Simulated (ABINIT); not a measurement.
The system is Li2S.

```
CELL_PARAMETERS angstrom
0.00000 2.84450 2.84450
2.84450 0.00000 2.84450
2.84450 2.84450 0.00000
ATOMIC_POSITIONS crystal
S 0.00000 0.00000 0.00000
Li 0.75000 0.75000 0.75000
Li 0.25000 0.25000 0.25000
```

Program: ABINIT 10.8.3 (patched build). Alike in all runs: no spin polarisation; cell as given; cutoff (eV) 544; smearing fermi-dirac 0.05 eV.

Problem. Order these runs on this cell by their pressure, lowest first.
A. level RPBE; potentials or basis JTH PAW PBE v2.0; k mesh 8 × 8 × 8
B. level WC; potentials or basis JTH PAW PBE v2.0; k mesh 8 × 8 × 8
C. level LDA; potentials or basis JTH PAW LDA v2.0; k mesh 6 × 6 × 6

Solution. C (-2.9 GPa), B (-0.9 GPa), A (1.7 GPa).

Caveats: the PAW data sets were made with another functional, which shifts forces and pressure a little (some runs).

Runs at the PBE level aren't shown here.

Wall time of the runs with 3 atoms in the input: LDA single point, 6 s; WC band structure, 47 s; RPBE band structure, 57 s. They ran on one thread of Arm Neoverse V1. This isn't a like-for-like benchmark. The hosts were shared with other jobs, which can slow a run.
